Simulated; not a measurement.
**MoSe2 under changes of volume**

One of the cells (20.129 Å³/atom); the others are scaled copies at fixed shape and fractional positions:

```
Mo Se
1.0
     3.28800    0.00000    0.00000
    -1.64400    2.84749    0.00000
     0.00000    0.00000   12.90000
Mo Se
2 4
Direct
  0.66667 0.33333 0.75000
  0.33333 0.66667 0.25000
  0.66667 0.33333 0.37500
  0.33333 0.66667 0.87500
  0.66667 0.33333 0.12500
  0.33333 0.66667 0.62500
```

- Program: an electronic-structure code
- Functional: RPBE
- Potentials or basis: built-in PAW
- Cutoff: 420 eV (not typed: the program's choice for these potentials)
- k mesh: 9 × 9 × 2
- Occupations: fermi-dirac, width 0.05 eV
- Spin: no spin polarisation

```tsv
volume (Å³/atom)	energy over the lowest point (meV/atom)	pressure (GPa)	largest force (eV/Å)
18.922	?	?	?
19.324	117.07	17.3	1.950
19.727	78.15	13.7	1.555
20.129	47.77	10.5	1.189
20.532	25.11	7.6	0.849
20.935	9.41	5.0	0.534
21.337	0.00	2.6	0.242
```

What does the run at 18.922 Å³/atom give?

Energy over the lowest point 165.47 meV/atom; pressure 21.3 GPa; largest force 2.377 eV/Å.

Worked out: A Birch-Murnaghan fit of order 3 (a polynomial in V^(-2/3)) to the other rows has its minimum at 21.82 Å³/atom, just outside them, with B0 = V·E''(V) = 109 GPa and B' = 4.4 at fixed shape and positions, which overstates the stiffness. It gives 165.39 meV/atom at 18.922 Å³/atom, against the run's 165.47, and -dE/dV = 21.3 GPa, against 21.3.

Energies are extrapolated to zero smearing.

Caveats: the cell's inner coordinates are idealised or old, which leaves forces on the atoms; this functional lacks dispersion, which binds the layers, so the pressure and a relaxed spacing across them are unreliable; the PAW data sets come from PBE, with cores solved anew for the run's functional, which leaves a small shift of forces and pressure.

Timing: 7 timed runs behind this (RPBE single point; inputs of 6 atoms) took 6.7 to 8 s of wall time each (median 7 s), on 2 threads of Intel Xeon Platinum 8175M (Skylake/Cascade Lake). Launch command: `dft run input.yaml --threads 2 --pin off --max-ram 5120MiB --backend cpu --events-out ev --progress --plain --runs-dir out`. The hosts were shared, and the program was a development build.
